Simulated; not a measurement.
# Charge transition levels of the O vacancy in SiO$_{2}$, term by term

These are results of DFT PBE, scalar-relativistic, plane waves, PAW, not measurements. Run with 420 eV cutoff, 2×2×2 k-mesh, shifted by half a step, Gaussian smearing of 0.01 eV, collinear spin in charge +1 alone.

Host crystal, relaxed:

```cif
data_structure
_symmetry_space_group_name_H-M 'P 1'
_symmetry_Int_Tables_number 1
_cell_length_a 5.0184
_cell_length_b 5.0184
_cell_length_c 5.5095
_cell_angle_alpha 90.000
_cell_angle_beta 90.000
_cell_angle_gamma 120.000
_cell_volume 120.17
loop_
_atom_site_label
_atom_site_type_symbol
_atom_site_fract_x
_atom_site_fract_y
_atom_site_fract_z
_atom_site_occupancy
Si1 Si 0.00000 0.47642 0.33333 1
Si2 Si 0.52358 0.52358 0.00000 1
Si3 Si 0.47642 0.00000 0.66667 1
O1 O 0.15837 0.74396 0.53898 1
O2 O 0.58559 0.84163 0.87232 1
O3 O 0.25604 0.41441 0.20565 1
O4 O 0.41441 0.25604 0.79435 1
O5 O 0.84163 0.58559 0.12768 1
O6 O 0.74396 0.15837 0.46102 1
```

The O vacancy was set at (0.158, 0.744, 0.539) of the host cell, in a supercell of 27 sites (360 Å³), relaxed at fixed cell in each charge q, from a start with the atoms near it displaced at random. In charges +2, +1, 0 some atom moved by up to 1.4 Å, so the relaxed defect can differ in kind from the start: near the site, 2 Si at 1.63 Å became 1 O at 2.43 Å, 1 Si at 2.49 Å, 1 O at 2.76 Å, 1 O at 2.83 Å (charge +2); 1 Si at 1.53 Å, 1 Si at 1.65 Å, 1 O at 2.25 Å, 1 O at 2.46 Å, 1 O at 2.47 Å, 1 O at 2.59 Å, 1 O at 2.62 Å, 1 O at 2.64 Å (charge +1); 1 Si at 1.23 Å, 1 Si at 1.39 Å, 1 O at 2.15 Å, 1 O at 2.37 Å, 1 O at 2.43 Å, 2 O at 2.54 Å, 1 O at 2.62 Å (charge 0). The host's Kohn–Sham gap is 5.68 eV and its static dielectric constant 4.6 (mean). For each charge: the supercell's free energy over the neutral one with q electrons exchanged at the valence band top, F(q) − F(0) + qE_v; the image-charge term; and the term that aligns the potential far from the defect with the host's.

```tsv
q	F(q) − F(0) + qE_v (eV)	image charge (eV)	alignment (eV)
+2	-3.595	2.503	-1.404
+1	-0.787	0.626	-0.360
0	0.000	0.000	0.000
```

**Question.** Add the terms and find the levels between neighbouring charges, ε(q/q′) = [A(q′) − A(q)]/(q − q′), with and without the two corrections.

**Answer.** A(q): -2.497 eV for +2, -0.522 eV for +1, 0.000 eV for 0.
| level | corrected (eV over E_v) | uncorrected (eV) |
| --- | --- | --- |
| (+2/+1) | 1.97 | 2.81 |
| (+1/0) | 0.52 | 0.79 |

As a check, a point charge in a simple cubic cell of this volume has q²αe²/(2εL) = 0.619 q² eV (e² = 14.40 eV Å, α = 2.837, L = 7.12 Å); the shape of the real cell and the anisotropy of ε can change it somewhat. The term grows as q², so it pushes donor levels down and acceptor levels up. The program doubts the alignment for q = +2, +1, so levels beside it are uncertain by about that term.

**Question.** Which of these charges is lowest with the Fermi level at the valence band top, at mid-gap and at the conduction band bottom?

**Answer.** The line A(q) + qE_F that lies lowest gives the charge: +2 at E_F = 0.00 eV, 0 at E_F = 2.84 eV, 0 at E_F = 5.68 eV. The level (+2/+1) lies above (+1/0), so charge +1 is never the lowest: a negative-U pattern, with a direct (+2/0) level at 1.25 eV. Charges beyond those computed could lie lower near the band edges.

**Question.** The neutral defect forms at 5.28 eV with atoms taken from and returned to the elements. What are the formation energies at those three Fermi levels, and what share of sites would hold the defect at 1200 K with E_F at mid-gap, if the host still stood at that temperature?

**Answer.** E_f = E_f(0) + A(q) + qE_F = 2.79, 5.28, 5.28 eV. In the dilute limit the share is exp(−E_f/k_BT) = exp(−5.283/0.1034) = 6.5×10⁻²³, leaving out degeneracy and vibrational entropy. This is the O-rich limit; a poorer supply of O lowers E_f, in a binary host by up to its heat of formation per O atom. The small cell and the narrow Kohn–Sham gap leave errors of tenths of an eV or more, which change the share by orders of magnitude.

Timing: 6 of the runs behind this (inputs of 2 to 27 atoms) took 1.4 to 84 s of wall time each (median 33 s), on 1 to 4 threads of Arm Neoverse V1 or Intel Xeon Platinum 8488C (Sapphire Rapids), where recorded. Of these: PBE single point (27 atoms), 2.4 s on 4 threads; PBE relaxation (3 runs, 26 atoms), 27 to 84 s each on 4 threads. Launch command of the longest: `dft run input.yaml --threads 4 --pin off --max-ram 10240MiB --backend cpu --events-out ev --progress --plain --runs-dir out`. Each time covers all that its run computed. Some machines were shared, so the times are rough. The program was a development build.
